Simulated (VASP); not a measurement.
Something may be wrong with this VASP 6.6.1 calculation of Bi2SO2.

File INCAR:

```
SYSTEM = Bi2SO2
PREC = Accurate
ENCUT = 520
EDIFF = 1E-7
ISMEAR = -1
SIGMA = 0.05
LREAL = .FALSE.
LASPH = .TRUE.
NELM = 97
ALGO = None
ISIF = 2
LWAVE = .FALSE.
LCHARG = .FALSE.
GGA = PE
```

Contents of KPOINTS:

```
regular mesh
0
G
  5 3 5
  0 0 0
```

Contents of POSCAR:

```
Bi2SO2
1.0
    3.8772959500     -0.0775459190      0.0000000000
   -0.2392737688     11.9636884400      0.0000000000
    0.0000000000      0.0000000000      3.8426028900
Bi S O
4 2 4
Direct
    0.0806626000      0.3561208300      0.0000000000
    0.9193374000      0.6438791700      0.0000000000
    0.5806626000      0.1438791700      0.5000000000
    0.4193374000      0.8561208300      0.5000000000
    0.5000000000      0.5000000000      0.5000000000
    0.0000000000      0.0000000000      0.0000000000
    0.0590027500      0.2491085300      0.5000000000
    0.9409972500      0.7508914700      0.5000000000
    0.5590027500      0.2508914700      0.0000000000
    0.4409972500      0.7491085300      0.0000000000
```

Potentials or basis: VASP PAW PBE potentials, release 64 (Bi_d, S, O).

Command:

```sh
$ cat potpaw_PBE.64/Bi_d/POTCAR potpaw_PBE.64/S/POTCAR potpaw_PBE.64/O/POTCAR > POTCAR
$ mpirun -np 1 vasp_std > vasp.out
```

OUTCAR:

```text
SYSTEM = Bi2SO2
   PREC = Accurate
   ENCUT = 520
   EDIFF = 1E-7
   ISMEAR = -1
   LREAL = .FALSE.
   LASPH = .TRUE.
   NELM = 97
   ISIF = 2
   GGA = PE

 ion  position               nearest neighbor table
   1  0.081  0.356  0.000-   9 2.28   7 2.31   7 2.31   9 2.34   5 3.01   5 3.01   2 3.52   3 3.68
                             3 3.68   3 3.78   3 3.78
   2  0.919  0.644  0.000-  10 2.28   8 2.31   8 2.31  10 2.34   5 3.01   5 3.01   1 3.52   4 3.68
                             4 3.68   4 3.78   4 3.78
   3  0.581  0.144  0.500-   7 2.20   9 2.31   9 2.31   7 2.43   6 3.09   6 3.09   4 3.48   1 3.68
[... 1671 lines left out ...]
  energy-cutoff  :      520.00
  volume of cell :      178.17
      direct lattice vectors                 reciprocal lattice vectors
     3.877295950 -0.077545919  0.000000000     0.258014909  0.005160298  0.000000000
    -0.239273769 11.963688440  0.000000000     0.001672394  0.083619710  0.000000000
     0.000000000  0.000000000  3.842602890     0.000000000  0.000000000  0.260240266

 POSITION                                       TOTAL-FORCE (eV/Angst)
 -----------------------------------------------------------------------------------
      0.22754      4.25426      0.00000       -22.841980    369.259148      0.000000
      3.41048      7.63188      0.00000        22.841980   -369.259148      0.000000
      2.21697      1.67630      1.92130       -29.524409   -486.414253      0.000000
      1.42105     10.20984      1.92130        29.524409    486.414253     -0.000000
      1.81901      5.94307      1.92130         0.000000      0.000000      0.000000
      0.00000      0.00000      0.00000         0.000000      0.000000      0.000000
      0.16917      2.97568      1.92130        27.996917    -22.776324      0.000000
      3.46886      8.91046      1.92130       -27.996917     22.776324      0.000000
      2.10739      2.95824      0.00000        -5.420884    -18.732015      0.000000
      1.53063      8.92790      0.00000         5.420884     18.732015     -0.000000
 -----------------------------------------------------------------------------------
    total drift:                               -0.000000      0.000000      0.000000

  FREE ENERGIE OF THE ION-ELECTRON SYSTEM (eV)
  ---------------------------------------------------
  free  energy   TOTEN  =      4839.4216707740 eV

  energy  without entropy=     4839.4493098952  energy(sigma->0) =     4839.43549033
```

On the terminal:

```text
POSCAR found type information on POSCAR BiS O
[... 50 lines left out ...]
 -----------------------------------------------------------------------------
```

How did it end, and where is the flaw?

The calculation stopped without meeting its thresholds. The input holds a flaw that was put in on purpose: no self-consistency without orbitals (ALGO = None).

Time and hardware: the PBE single point behind this (10 atoms in its input) took 25 s on one MPI rank of Intel Xeon 6975P-C (Granite Rapids). The host was shared with other jobs.
